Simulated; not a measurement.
# AlCo3C: pressure against volume

AlCo3C, Pm-3m, a = 3.719 Å. The structure is a Materials Project entry; whether it is the stable form wasn't checked. The program: PBE, PAW, 420 eV, Γ-centred 10×10×10 mesh on 5 atoms, Gaussian smearing 0.10 eV; no spin polarisation. Symmetry fixes shape and atoms, so the cell is only scaled; pressure is positive in compression.

| V (Å³/atom) | P (GPa) |
| --- | --- |
| 9.050 | 39.46 |
| 9.359 | 27.06 |
| 9.668 | 16.54 |
| 9.976 | ? |
| 10.285 | -0.01 |
| 10.593 | -6.47 |
| 10.902 | -11.96 |
| 11.313 | -18.02 |

Task: Take V0 = 10.285 Å³/atom, count pressures from its P0 = -0.01 GPa, fit the third-order Birch–Murnaghan form to the other rows, and predict the missing pressure.

Result: With the Eulerian strain f = ½[(V0/V)^(2/3) − 1] and y = (P − P0)/[3f(1 + 2f)^(5/2)], the form is the line y = B0 + 1.5 B0 (B0′ − 4) f. Rows (f, y): 0.04451, 238.8; 0.03246, 237.5; 0.02105, 236.4; -0.00974, 232.2; -0.01905, 230.4; -0.03077, 228.7. Means f = 0.006410, y = 234.00; Σ(Δf)² = 0.004636, ΣΔfΔy = 0.6270; the slope is their ratio. y = 233.1 + 135.2 f GPa, so B0 = 233.1 GPa and B0′ = 4 + 2 × (135.2)/(3 × 233.1) = 4.39. At V = 9.976, f = 0.01027, y = 234.49 and P = 7.59 GPa. The run gave 7.60 GPa, so the fit is 0.01 GPa too low, within the rms miss on the fitted rows (0.03 GPa).

Wall times with 5 atoms in the input, where recorded: PBE single point (7 runs), 3.5 to 5 s each; PBE cell relaxation, 21 s. They ran on one thread (processor not recorded). The times give a sense of scale, and aren't a controlled comparison. The program was a development build.
